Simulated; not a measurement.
# LiAu (Pm-3m), symmetry broken, then relaxed

Method: DFT PBEsol, scalar-relativistic, plane waves, PAW. The runs took a 420 eV cutoff, a Γ-centred 12×12×12 mesh and Gaussian smearing (0.15 eV). Spin–orbit coupling is left out, which can shift energies with elements as heavy as these. No spin polarisation. Energies are free energies at this smearing, counted from the undisturbed cell; pressure is positive in compression.

The undisturbed cell (relaxed at this level; it needn't be the usual structure):

```
Li Au
1.0
     3.05658    0.00000    0.00000
     0.00000    3.05658    0.00000
     0.00000    0.00000    3.05658
Li Au
1 1
Direct
  0.00000 0.00000 0.00000
  0.50000 0.50000 0.50000
```

The atoms are displaced (Å, in the unstrained cell):

```
atom ux uy uz
 Li1   0.172  -0.078  -0.164
 Au2  -0.172   0.078   0.164
```

Cell and atoms are then relaxed.

Q: Does the relaxation return to the undisturbed structure?

A: Yes (up to a choice of domain or origin): same space group and volume, and an energy 0.0 meV/atom from it. The disturbance itself cost 234.6 meV/atom. The final space group reads Pm-3m (tolerance 0.05 Å) and the volume changes by 0.12 %.

Final structure:

```
Li Au
1.0
     3.05783    0.00003    0.00007
     0.00003    3.05774   -0.00003
     0.00007   -0.00003    3.05788
Li Au
1 1
Direct
  0.00000 0.00000 0.00000
  0.50000 0.50000 0.50000
```

The relaxation, step by step (energy from the first step; small jumps at an unchanged geometry come where the plane waves are selected anew for the new cell):

```tsv
step	ΔE (meV/atom)	largest force component (eV/Å)	pressure (GPa)
1	0.0	1.445	6.68
2	-170.8	0.647	4.75
3	-231.9	0.010	-1.04
4	-234.5	0.000	-0.06
5	-234.6	0.000	0.00
6	-234.6	0.000	0.00
```

Cost: 3 runs of about 4.3 core-minutes in all, on Arm Neoverse V2 (shared hosts).